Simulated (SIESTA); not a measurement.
# Nb2O5 under changes of volume

One of the cells (11.901 Å³/atom); the others are scaled copies at fixed shape and fractional positions:

```xyz
7
Lattice="3.0911 -2.6263 0.0000 3.0911 2.6263 0.0000 -2.8002 0.0000 5.1307" Properties=species:S:1:pos:R:3 pbc="T T T"
Nb    0.3465    0.2069    1.5139
Nb    3.0355    0.2069    3.6169
O     2.5758    1.1251    1.8149
O     4.9876    0.3203    0.1850
O    -1.6056    0.3203    4.9458
O     0.8062    1.1251    3.3158
O     1.6910   -1.1406    2.5654
```

The cell comes from a database or a generator and needn't be the stable form of this composition.

| Quantity | Value |
| --- | --- |
| Program | SIESTA 5.4.2 |
| Functional | LDA |
| Potentials or basis | PseudoDojo 0.4 standard (LDA files) |
| Basis | DZP (energy shift 0.003 Ry; two zetas on semicore shells) |
| Grid cutoff | 800 Ry |
| Energy shift | 0.003 Ry |
| k mesh | 5 × 5 × 4 |
| Occupations | fermi-dirac, width 0.05 eV |
| Spin | no spin polarisation |

| volume (Å³/atom) | energy over the lowest point (meV/atom) | pressure (GPa) | gap on the mesh (eV) | largest force (eV/Å) |
| --- | --- | --- | --- | --- |
| 11.187 | 2.36 | 4.3 | 1.91 | 0.994 |
| 11.425 | 0.00 | -1.1 | 1.88 | 0.562 |
| 11.663 | 5.24 | -5.9 | 1.85 | 0.268 |
| 11.901 | ? | ? | ? | ? |
| 12.139 | 35.36 | -14.1 | 1.79 | 0.562 |
| 12.377 | 58.90 | -17.5 | 1.76 | 0.882 |
| 12.615 | 87.32 | -20.6 | 1.73 | 1.180 |

**Question.** What does the run at 11.901 Å³/atom give?

**Answer.** Energy over the lowest point 17.26 meV/atom; pressure -10.2 GPa; gap on the mesh 1.82 eV; largest force 0.222 eV/Å.

Worked out: A Birch-Murnaghan fit of order 3 (a polynomial in V^(-2/3)) to the other rows has its minimum at 11.38 Å³/atom with B0 = V·E''(V) = 249 GPa and B' = 4.3 at fixed shape and positions, which overstates the stiffness. It gives 17.26 meV/atom at 11.901 Å³/atom, against the run's 17.26, and -dE/dV = -10.2 GPa, against -10.2. A straight line through the other rows of the gap, of slope -1.5 eV per unit of ln V, gives 1.82 eV, against the run's 1.82.

Energies are extrapolated to zero smearing.

Caveats: an odd mesh through Γ misses points on the zone boundary, where band edges often lie; the basis of atomic orbitals isn't converged, which shifts pressures, moduli and gaps; forces of over 1 eV/Å show positions far from the minimum, so gaps and moduli don't describe the material at rest (some runs). Spin-orbit coupling on Nb is left out.

Run times: 7 timed runs behind this (LDA single point; inputs of 7 atoms) needed 2 to 2.3 min of wall time each (median 2.1 min), on one thread of Arm Neoverse V1. Launch command of the longest: `siesta Nb2O5.fdf > Nb2O5.out 2>&1`. The hosts were shared with other jobs.
